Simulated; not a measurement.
## CsCdF$_{3}$: do energies and stresses tell the same story?

Method: DFT PBE, scalar-relativistic, plane waves, PAW.

Plane waves to 420 eV, a k mesh through Γ of 6×6×6 on the computed 5-atom cell and Gaussian smearing (0.02 eV); no spin polarisation.

Relaxed cell: Pm-3m, a = 4.553 Å, b = 4.553 Å, c = 4.553 Å, α = 90.00°, β = 90.00°, γ = 90.00°, 5 atoms in the primitive cell. Whether it is the stable form of this composition wasn't checked.

Energies at zero smearing and pressures from the stress tensor, at volumes with shape and atoms relaxed:
```csv
V (Å³/atom),E − E(first) (meV/atom),P (GPa)
16.613,0.00,9.34
17.179,-27.59,6.35
17.746,-45.49,3.86
18.312,-55.36,1.78
18.879,-58.44,0.03
19.445,-55.88,-1.43
20.011,-48.66,-2.65
20.766,-32.92,-3.97
```

Task: Check P = −dE/dV between neighbouring volumes, and get the bulk modulus from the pressures alone.

Result: With 1 eV/Å³ = 160.2 GPa:
| middle V (Å³/atom) | −ΔE/ΔV (GPa) | mean P (GPa) |
| --- | --- | --- |
| 16.896 | 7.805 | 7.845 |
| 17.463 | 5.064 | 5.105 |
| 18.029 | 2.792 | 2.817 |
| 18.595 | 0.870 | 0.904 |
| 19.162 | -0.723 | -0.699 |
| 19.728 | -2.043 | -2.040 |
| 20.389 | -3.340 | -3.312 |

The two differ by 0.04 GPa at most. The mean of two end pressures misses the average over a step by about ΔV² P″/12, up to 0.04 GPa here; with that taken off 0.01 GPa remains. Around V = 18.879 Å³/atom, the two neighbours give B = −V ΔP/ΔV = 18.879 × 3.20 / 1.133 = 53.4 GPa, against B0 = 52.9 GPa from the Birch–Murnaghan fit of the energies.

Symmetry holds off the tilts and polar distortions that many cubic perovskites undergo.

Wall times with 5 atoms in the input, where recorded: PBE single point (8 runs), 2.7 to 56 s each; PBE cell relaxation, 22 s. They ran on one thread of Intel Xeon Platinum 8488C (Sapphire Rapids). Launch command: `dft run input.yaml --threads 1 --pin off --max-ram 2560MiB --backend cpu --events-out ev --progress --plain --runs-dir out`. This isn't a like-for-like benchmark. The hosts were shared with other jobs. The program was a development build.
